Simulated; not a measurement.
## CSO under changes of volume

One of the cells (26.051 Å³/atom); the others are scaled copies at fixed shape and fractional positions:

```
S O C
1.0
     2.60072   -3.62786    0.00000
     2.60072    3.62786    0.00000
    -0.93099    0.00000    4.14162
S O C
1 1 1
Cartesian
  0.6916 0.0000 4.1354
  3.6703 0.0000 1.8075
  2.7876 0.0000 1.0286
```

The cell comes from a database or a generator and needn't be the stable form of this composition.

* Program: an electronic-structure code
* Functional: PBEsol
* Potentials or basis: built-in PAW
* Cutoff: 420 eV (not typed: the program's choice for these potentials)
* k mesh: 7 × 7 × 7
* Occupations: fermi-dirac, width 0.05 eV
* Spin: no spin polarisation

```tsv
volume (Å³/atom)	energy over the lowest point (meV/atom)	pressure (GPa)	gap on the mesh (eV)	largest force (eV/Å)
24.488	?	?	?	?
25.009	4.40	2.1	5.00	1.299
25.530	0.05	0.7	4.95	0.863
26.051	0.00	-0.6	4.90	1.078
26.572	3.92	-1.8	4.86	1.677
27.093	11.39	-2.8	4.81	2.359
27.614	22.11	-3.8	4.76	2.998
```

**Question.** What does the run at 24.488 Å³/atom give?

**Answer.** Energy over the lowest point 13.57 meV/atom; pressure 3.6 GPa; gap on the mesh 5.04 eV; largest force 1.949 eV/Å.

Worked out: A Birch-Murnaghan fit of order 3 (a polynomial in V^(-2/3)) to the other rows has its minimum at 25.79 Å³/atom with B0 = V·E''(V) = 63 GPa and B' = 3.8 at fixed shape and positions, which overstates the stiffness. It gives 13.53 meV/atom at 24.488 Å³/atom, against the run's 13.57, and -dE/dV = 3.6 GPa, against 3.6. A straight line through the other rows of the gap, of slope -2.39 eV per unit of ln V, extrapolates to 5.05 eV, against the run's 5.04.

Energies are extrapolated to zero smearing.

Caveats: odd divisions of the mesh miss points on the zone boundary, where band edges often lie, so the gap on the mesh can be too wide; the PAW data sets come from PBE, with cores solved anew for the run's functional, which leaves a small shift of forces and pressure; forces of over 1 eV/Å show positions far from the minimum, so gaps and moduli don't describe the material at rest (some runs).

A mesh can miss the band edges.

Timing: 7 timed runs behind this (PBEsol single point; inputs of 3 atoms) took 5.2 to 7.9 s of wall time each (median 6 s), on one thread of Intel Xeon at 2.3 GHz. Launch command: `dft run input.yaml --threads 1 --pin off --max-ram 3584MiB --backend cpu --events-out ev --progress --plain --runs-dir out`. The hosts were shared, so the times are rough. The program was a development build.
